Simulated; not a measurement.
Computed with an electronic-structure code, DFT PBE, scalar-relativistic, plane waves, PAW. Settings: cutoff 420 eV, Γ-centred meshes spaced at most about 0.3 Å⁻¹, and about 0.25 Å⁻¹ or finer for metals (2π included), Gaussian smearing. No spin polarisation.

These are static total energies at zero pressure.

Question: Which of these relaxed structures of BW2 is the lowest in energy?
1.

```
B W
1.0
     1.62119   -2.22955    0.00000
     1.62119    2.22955    0.00000
     0.00000    0.00000    5.66617
B W
1 2
Direct
  0.00000 0.00000 0.50000
  0.50000 0.50000 0.76629
  0.50000 0.50000 0.23371
```

2.

```
B W
1.0
     4.75980    0.00000    0.00000
     0.00000    5.39409    0.00000
     0.00000    0.00000    3.07968
B W
2 4
Cartesian
  2.3799 2.6970 1.5398
  0.0000 0.0000 0.0000
  1.2651 4.5714 1.5398
  3.6450 3.5197 0.0000
  3.4947 0.8227 1.5398
  1.1148 1.8743 0.0000
```

3.

```
B W
1.0
    -1.39247    1.39247   10.25808
     1.39247   -1.39247   10.25808
     1.39247    1.39247  -10.25808
B W
2 4
Direct
  0.00000 0.00000 0.00000
  0.75000 0.25000 0.50000
  0.43535 0.43535 0.00000
  0.18535 0.68536 0.50000
  0.31465 0.81464 0.50000
  0.56464 0.56464 0.00000
```

Answer: 2. The next of these, cell 3, lies 0.59 eV/atom higher. Forms: cell 2 marcasite type, Pnnm; cell 3 I4_1/amd; cell 1 Cmmm. Counting B atoms around W (those within 1.25 times the shortest such distance or 1.15 times the sum of covalent radii; a plus sign parts nearer from farther groups): cell 2 has W 3; cell 3 has W 4; cell 1 has W 2+2. All come from invented guesses. The lowest form computed isn't among them: it has space group I4/mcm (No. 140), 12.4 Å³/atom, is reached from a cell as deposited in COD and lies 146 meV/atom below the best shown.

These runs have no spin–orbit coupling, which can matter for W. Cells relaxed within their symmetry can be saddle points. Some candidate types were left out of the draw beforehand, so a known form may be missing.
